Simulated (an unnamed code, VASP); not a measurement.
**AlAs: VASP beside the unnamed code**

```
As Al
1.0
     4.08089    0.00000    0.00000
    -2.04045    3.53416    0.00000
     0.00000    0.00000    6.70681
As Al
2 2
Direct
  0.66667 0.33333 0.87532
  0.33333 0.66667 0.37532
  0.66667 0.33333 0.50068
  0.33333 0.66667 0.00068
```

Change from the starting cell: volume scaled by 1.06.

Alike in both runs: task single point; functional PBE; k mesh 8 × 8 × 4; occupations fermi-dirac, width 0.05 eV; no spin polarisation.

|  | VASP | unnamed code |
| --- | --- | --- |
| version | VASP 6.6.1 | unnamed code |
| potentials or method | VASP PAW PBE potentials, release 64 (As, Al) | unnamed-code PAW |
| plane-wave cutoff (eV) | 520 | 420 |
| valence electrons in the cell | 16 | 36 |

The unnamed code gave:

```
gap on the k mesh at the Fermi level (eV) : 1.57
least direct gap on the mesh (eV)         : 1.57
pressure (GPa)                            : -1.8
```

Problem. Which values does VASP return?

Solution. gap on the k mesh at the Fermi level (eV): 1.57; least direct gap on the mesh (eV): 1.57; pressure (GPa): -1.7.

With one functional, cell and mesh, what is left measures potentials, basis and numerics. The two sets of potentials don't hold the same shells in valence.

A k mesh can miss the band edges.

How long it took:

|  | VASP | unnamed code |
| --- | --- | --- |
| wall time | not given | 3.4 s |
| run on | 1 core | 2 threads |
| processor | AMD EPYC 9R45 (Zen 5) | Intel Xeon at 2.7 GHz |
| launch command | `mpirun -np 1 vasp_std > vasp.out` | `dft run input.yaml --threads 2 --pin off --max-ram 5120MiB --backend cpu --events-out ev --progress --plain --runs-dir out` |

Each run was timed once on a host shared with other jobs, which can slow it. A run may also have computed things that aren't shown. The unnamed code was a development build. These times show the scale of the cost.
